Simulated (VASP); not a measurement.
# AlAs (F-43m) in VASP: further runs, part 2 of 3

VASP 6.6.1.

### 3 Band structure, HSE03

POSCAR

```
AlAs
1.0
    0.0000000000      2.8304000000      2.8304000000
    2.8304000000      0.0000000000      2.8304000000
    2.8304000000      2.8304000000      0.0000000000
As Al
1 1
Direct
    0.7500000000      0.7500000000      0.7500000000
    0.0000000000      0.0000000000      0.0000000000
```

INCAR.step1

```
PREC     = Accurate       # precision mode
ENCUT    = 520            # plane-wave cutoff, eV
EDIFF    = 1E-5           # SCF threshold, eV
ISMEAR   = 0              # smearing method
SIGMA    = 0.02           # smearing width, eV
LREAL    = False          # projectors in reciprocal space
LASPH    = True           # aspherical terms in the spheres
NELM     = 80             # most SCF steps
ALGO     = Normal         # electronic algorithm
ISIF     = 2              # what is computed and relaxed
LWAVE    = True           # write WAVECAR
LCHARG   = False          # write CHGCAR
NBANDS   = 11             # bands
GGA      = PE             # functional
KPAR     = 4
```

INCAR.step2

```
PREC     = Accurate       # precision mode
ENCUT    = 520            # plane-wave cutoff, eV
EDIFF    = 1E-6           # SCF threshold, eV
ISMEAR   = 0              # smearing method
SIGMA    = 0.02           # smearing width, eV
LREAL    = False          # projectors in reciprocal space
LASPH    = True           # aspherical terms in the spheres
NELM     = 80             # most SCF steps
ALGO     = Normal         # electronic algorithm
ISIF     = 2              # what is computed and relaxed
LWAVE    = False          # write WAVECAR
LCHARG   = False          # write CHGCAR
GGA      = PE             # functional
LHFCALC  = True           # exact exchange
HFSCREEN = 0.3            # screening, 1/A
PRECFOCK = Fast         
NBANDS   = 11             # bands
ISTART   = 1            
KPAR     = 4
```

KPOINTS

```
regular mesh
0
Gamma
  6 6 6
```

KPOINTS_OPT

```
path GXWKGLUWLK,UX
12
line-mode
reciprocal
 0.0000000000  0.0000000000  0.0000000000  G
 0.5000000000  0.0000000000  0.5000000000  X

 0.5000000000  0.0000000000  0.5000000000  X
 0.5000000000  0.2500000000  0.7500000000  W

 0.5000000000  0.2500000000  0.7500000000  W
 0.3750000000  0.3750000000  0.7500000000  K

 0.3750000000  0.3750000000  0.7500000000  K
 0.0000000000  0.0000000000  0.0000000000  G

 0.0000000000  0.0000000000  0.0000000000  G
 0.5000000000  0.5000000000  0.5000000000  L

 0.5000000000  0.5000000000  0.5000000000  L
 0.6250000000  0.2500000000  0.6250000000  U

 0.6250000000  0.2500000000  0.6250000000  U
 0.5000000000  0.2500000000  0.7500000000  W

 0.5000000000  0.2500000000  0.7500000000  W
 0.5000000000  0.5000000000  0.5000000000  L

 0.5000000000  0.5000000000  0.5000000000  L
 0.3750000000  0.3750000000  0.7500000000  K

 0.6250000000  0.2500000000  0.6250000000  U
 0.5000000000  0.0000000000  0.5000000000  X
```

Potentials or basis: VASP PAW PBE potentials, release 64 (As, Al).

Command:

```bash
$ cat potpaw_PBE.64/As/POTCAR potpaw_PBE.64/Al/POTCAR > POTCAR
$ cp INCAR.step1 INCAR
$ mpirun -np 4 vasp_std > vasp.out
$ cp INCAR.step2 INCAR
$ mpirun -np 4 vasp_std > vasp.out
```

OUTCAR:

```text
PREC = Accurate
   ENCUT = 520
   EDIFF = 1E-6
   ISMEAR = 0
   LREAL = False
   LASPH = True
   NELM = 80
   ISIF = 2
   GGA = PE
   LHFCALC = True
   HFSCREEN = 0.3
   PRECFOCK = Fast
   ISTART = 1

 ion  position               nearest neighbor table
   1  0.750  0.750  0.750-   2 2.45   2 2.45   2 2.45   2 2.45
   2  0.000  0.000  0.000-   1 2.45   1 2.45   1 2.45   1 2.45

  LATTYP: Found a face centered cubic cell.
 ALAT       =     5.6608000000

[... 410 lines left out ...]
     11      17.1816      0.00000

------------------------ aborting loop because EDIFF is reached ----------------------------------------

  FORCE on cell =-STRESS in cart. coord.  units (eV):
  Direction    XX          YY          ZZ          XY          YZ          ZX
  --------------------------------------------------------------------------------------
  -------------------------------------------------------------------------------------
  Total        0.2500813      0.2500813      0.2500813      0.0000000     -0.0000000     -0.0000000
  in kB        8.8352417      8.8352417      8.8352417      0.0000000     -0.0000000     -0.0000000
  external PRESSURE =       8.8352417 kB  Pullay stress =       0.0000000 kB

 VOLUME and BASIS-vectors are now :
 -----------------------------------------------------------------------------
  energy-cutoff  :      520.00
  volume of cell :       45.35
      direct lattice vectors                 reciprocal lattice vectors
     0.000000000  2.830400000  2.830400000    -0.176653477  0.176653477  0.176653477
     2.830400000  0.000000000  2.830400000     0.176653477 -0.176653477  0.176653477
     2.830400000  2.830400000  0.000000000     0.176653477  0.176653477 -0.176653477

 POSITION                                       TOTAL-FORCE (eV/Angst)
 -----------------------------------------------------------------------------------
      4.24560      4.24560      4.24560        -0.000000     -0.000000      0.000000
      0.00000      0.00000      0.00000         0.000000      0.000000     -0.000000
 -----------------------------------------------------------------------------------
    total drift:                                0.000000      0.000001      0.000001

  FREE ENERGIE OF THE ION-ELECTRON SYSTEM (eV)
  ---------------------------------------------------
  free  energy   TOTEN  =       -10.6540479230 eV

  energy  without entropy=      -10.6540479230  energy(sigma->0) =      -10.65404792
```

OUTCAR.step1:

```text
PREC = Accurate
   ENCUT = 520
   EDIFF = 1E-5
   ISMEAR = 0
   LREAL = False
[... 437 lines left out ...]
      4.24560      4.24560      4.24560         0.000000      0.000000     -0.000000
      0.00000      0.00000      0.00000        -0.000000     -0.000000      0.000000
 -----------------------------------------------------------------------------------
    total drift:                                0.000000      0.000000      0.000000

  FREE ENERGIE OF THE ION-ELECTRON SYSTEM (eV)
  ---------------------------------------------------
  free  energy   TOTEN  =        -9.3629250093 eV

  energy  without entropy=       -9.3629250093  energy(sigma->0) =       -9.36292501
```

OSZICAR.step1:

```text
N       E                     dE             d eps       ncg     rms          rms(c)
DAV:   1     0.146482671535E+02    0.14648E+02   -0.30656E+03   360   0.555E+02
DAV:   2    -0.856636141619E+01   -0.23215E+02   -0.22179E+02   437   0.881E+01
DAV:   3    -0.958246538941E+01   -0.10161E+01   -0.10146E+01   470   0.184E+01
DAV:   4    -0.958868499785E+01   -0.62196E-02   -0.62192E-02   400   0.168E+00
DAV:   5    -0.958880265021E+01   -0.11765E-03   -0.11765E-03   436   0.224E-01    0.323E+00
DAV:   6    -0.939611426563E+01    0.19269E+00   -0.33637E-01   382   0.211E+00    0.188E+00
DAV:   7    -0.936202947636E+01    0.34085E-01   -0.17076E-01   403   0.163E+00    0.682E-01
DAV:   8    -0.936267020343E+01   -0.64073E-03   -0.11314E-02   391   0.502E-01    0.108E-01
DAV:   9    -0.936278746527E+01   -0.11726E-03   -0.40574E-04   421   0.116E-01    0.609E-02
DAV:  10    -0.936292124038E+01   -0.13378E-03   -0.17860E-04   387   0.714E-02    0.690E-03
DAV:  11    -0.936292500931E+01   -0.37689E-05   -0.19816E-05   423   0.192E-02
   1 F= -.93629250E+01 E0= -.93629250E+01  d E =-.152270E-14
```

Run time: 6.4 min. Hardware: 4 MPI ranks of Intel Xeon 6975P-C (Granite Rapids), shared host; peak memory 0.35 GiB.

What came out:

| Quantity | Value |
| --- | --- |
| Free energy | -10.6540 eV |
| Pressure | 0.9 GPa |
| Band gap on the k mesh | 1.93 eV, indirect (least direct gap 2.76 eV) |
| Band gap along the path | 1.93 eV, indirect (least direct gap 2.76 eV) |

Levels at the corners of the path, in eV from the valence-band top:
| point | band 2 | band 3 | band 4 | band 5 | band 6 | band 7 |
| --- | --- | --- | --- | --- | --- | --- |
| Γ | 0.00 | 0.00 | 0.00 | 2.76 | 4.95 | 4.95 |
| X | -5.89 | -2.34 | -2.34 | 1.93 | 2.82 | 11.41 |
| X | -5.89 | -2.34 | -2.34 | 1.93 | 2.82 | 11.41 |
| W | -5.51 | -3.40 | -3.00 | 4.92 | 6.42 | 6.51 |
| W | -5.51 | -3.40 | -3.00 | 4.92 | 6.42 | 6.51 |
| K | -5.60 | -3.65 | -1.94 | 2.77 | 5.64 | 9.08 |
| K | -5.60 | -3.65 | -1.94 | 2.77 | 5.64 | 9.08 |
| Γ | 0.00 | 0.00 | 0.00 | 2.76 | 4.95 | 4.95 |
| Γ | 0.00 | 0.00 | 0.00 | 2.76 | 4.95 | 4.95 |
| L | -6.02 | -0.89 | -0.89 | 2.75 | 5.35 | 5.35 |
| L | -6.02 | -0.89 | -0.89 | 2.75 | 5.35 | 5.35 |
| U | -5.60 | -3.65 | -1.94 | 2.77 | 5.64 | 9.08 |
| U | -5.60 | -3.65 | -1.94 | 2.77 | 5.64 | 9.08 |
| W | -5.51 | -3.40 | -3.00 | 4.92 | 6.42 | 6.51 |
| W | -5.51 | -3.40 | -3.00 | 4.92 | 6.42 | 6.51 |
| L | -6.02 | -0.89 | -0.89 | 2.75 | 5.35 | 5.35 |
| L | -6.02 | -0.89 | -0.89 | 2.75 | 5.35 | 5.35 |
| K | -5.60 | -3.65 | -1.94 | 2.77 | 5.64 | 9.08 |
| U | -5.60 | -3.65 | -1.94 | 2.77 | 5.64 | 9.08 |
| X | -5.89 | -2.34 | -2.34 | 1.93 | 2.82 | 11.41 |

Caveat: the PAW data sets were made with another functional, which shifts forces and pressure a little.

### 4 Band structure, PBE0

POSCAR is that of step 3.

INCAR.step1 is that of step 3.

INCAR.step2, as its differences from that of step 3:

```diff
@@ -14,3 +14,3 @@
 LHFCALC  = True           # exact exchange
-HFSCREEN = 0.3            # screening, 1/A
+AEXX     = 0.25           # exact-exchange fraction
 PRECFOCK = Fast         
@@ -18,2 +18,3 @@
 ISTART   = 1            
+HFRCUT   = -1           
 KPAR     = 4
```

KPOINTS is that of step 3.

KPOINTS_OPT is that of step 3.

Potentials or basis: VASP PAW PBE potentials, release 64 (As, Al).

Command:

```bash
$ cat potpaw_PBE.64/As/POTCAR potpaw_PBE.64/Al/POTCAR > POTCAR
$ cp INCAR.step1 INCAR
$ mpirun -np 4 vasp_std > vasp.out
$ cp INCAR.step2 INCAR
$ mpirun -np 4 vasp_std > vasp.out
```

OUTCAR:

```text
PREC = Accurate
   ENCUT = 520
   EDIFF = 1E-6
   ISMEAR = 0
   LREAL = False
   LASPH = True
   NELM = 80
   ISIF = 2
   GGA = PE
   LHFCALC = True
   AEXX = 0.25
   PRECFOCK = Fast
   ISTART = 1

 ion  position               nearest neighbor table
   1  0.750  0.750  0.750-   2 2.45   2 2.45   2 2.45   2 2.45
   2  0.000  0.000  0.000-   1 2.45   1 2.45   1 2.45   1 2.45

  LATTYP: Found a face centered cubic cell.
 ALAT       =     5.6608000000

  Lattice vectors:

 A1 = (   0.0000000000,   2.8304000000,   2.8304000000)
 A2 = (   2.8304000000,   0.0000000000,   2.8304000000)
 A3 = (   2.8304000000,   2.8304000000,   0.0000000000)

Analysis of symmetry for initial positions (statically):
=====================================================================
 Subroutine PRICEL returns:
 Original cell was already a primitive cell.

 Routine SETGRP: Setting up the symmetry group for a
 face centered cubic supercell.

 Subroutine GETGRP returns: Found 24 space group operations
 (whereof 24 operations were pure point group operations)
 out of a pool of 48 trial point group operations.

[... 172 lines left out ...]
      1     -10.0874      2.00000
      2       3.0917      2.00000
      3       3.0917      2.00000
      4       3.0917      2.00000
      5       6.6679      0.00000
      6       8.9337      0.00000
      7       8.9337      0.00000
      8       8.9337      0.00000
      9      13.6750      0.00000
     10      13.9032      0.00000
     11      13.9032      0.00000
[... 197 lines left out ...]
 k-point    16 :      -0.3333    0.5000    0.1667
  band No.  band energies     occupation
      1      -7.8200      2.00000
      2      -2.7047      2.00000
      3      -0.1569      2.00000
      4       0.1355      2.00000
      5       7.6845      0.00000
      6       8.7182      0.00000
      7      12.0073      0.00000
      8      12.7061      0.00000
      9      15.7136      0.00000
     10      17.4176      0.00000
     11      17.7141      0.00000

------------------------ aborting loop because EDIFF is reached ----------------------------------------

  FORCE on cell =-STRESS in cart. coord.  units (eV):
  Direction    XX          YY          ZZ          XY          YZ          ZX
  --------------------------------------------------------------------------------------
  -------------------------------------------------------------------------------------
  Total        0.1600307      0.1600307      0.1600307     -0.0000000      0.0000000     -0.0000000
  in kB        5.6537997      5.6537997      5.6537997     -0.0000000      0.0000000     -0.0000000
  external PRESSURE =       5.6537997 kB  Pullay stress =       0.0000000 kB

 VOLUME and BASIS-vectors are now :
 -----------------------------------------------------------------------------
  energy-cutoff  :      520.00
  volume of cell :       45.35
      direct lattice vectors                 reciprocal lattice vectors
     0.000000000  2.830400000  2.830400000    -0.176653477  0.176653477  0.176653477
     2.830400000  0.000000000  2.830400000     0.176653477 -0.176653477  0.176653477
     2.830400000  2.830400000  0.000000000     0.176653477  0.176653477 -0.176653477

 POSITION                                       TOTAL-FORCE (eV/Angst)
 -----------------------------------------------------------------------------------
      4.24560      4.24560      4.24560         0.000000      0.000000      0.000000
      0.00000      0.00000      0.00000        -0.000000     -0.000000     -0.000000
 -----------------------------------------------------------------------------------
    total drift:                                0.000000      0.000000      0.000000

  FREE ENERGIE OF THE ION-ELECTRON SYSTEM (eV)
  ---------------------------------------------------
  free  energy   TOTEN  =       -11.8382752414 eV

  energy  without entropy=      -11.8382752414  energy(sigma->0) =      -11.83827524
```

It took 5.7 min on 4 MPI ranks of Intel Xeon 6975P-C (Granite Rapids), shared host; peak memory 0.25 GiB.

What came out:

```yaml
Free_energy: -11.8383 eV
Pressure: 0.6 GPa
Band_gap_on_the_k_mesh: 2.75 eV, indirect (least direct gap 3.58 eV)
Band_gap_along_the_path: 2.75 eV, indirect (least direct gap 3.58 eV)
```

Levels at the corners of the path, in eV from the valence-band top:
```
point  band 1  band 2  band 3  band 4  band 5  band 6  band 7  band 8
    Γ  -13.18    0.00    0.00    0.00    3.58    5.84    5.84    5.84
    X  -10.94   -6.06   -2.42   -2.42    2.75    3.66   12.39   12.39
    X  -10.94   -6.06   -2.42   -2.42    2.75    3.66   12.39   12.39
    W  -10.90   -5.68   -3.53   -3.11    5.80    7.36    7.43    7.63
    W  -10.90   -5.68   -3.53   -3.11    5.80    7.36    7.43    7.63
    K  -10.98   -5.77   -3.78   -2.00    3.61    6.55   10.04   10.24
    K  -10.98   -5.77   -3.78   -2.00    3.61    6.55   10.04   10.24
    Γ  -13.18    0.00    0.00    0.00    3.58    5.84    5.84    5.84
    Γ  -13.18    0.00    0.00    0.00    3.58    5.84    5.84    5.84
    L  -11.57   -6.22   -0.92   -0.92    3.58    6.25    6.25    9.40
    L  -11.57   -6.22   -0.92   -0.92    3.58    6.25    6.25    9.40
    U  -10.98   -5.77   -3.78   -2.00    3.61    6.55   10.04   10.24
    U  -10.98   -5.77   -3.78   -2.00    3.61    6.55   10.04   10.24
    W  -10.90   -5.68   -3.53   -3.11    5.80    7.36    7.43    7.63
    W  -10.90   -5.68   -3.53   -3.11    5.80    7.36    7.43    7.63
    L  -11.57   -6.22   -0.92   -0.92    3.58    6.25    6.25    9.40
    L  -11.57   -6.22   -0.92   -0.92    3.58    6.25    6.25    9.40
    K  -10.98   -5.77   -3.78   -2.00    3.61    6.55   10.04   10.24
    U  -10.98   -5.77   -3.78   -2.00    3.61    6.55   10.04   10.24
    X  -10.94   -6.06   -2.42   -2.42    2.75    3.66   12.39   12.39
```

Caveat: the PAW data sets were made with another functional, which shifts forces and pressure a little.

[end of part 2 of 3]
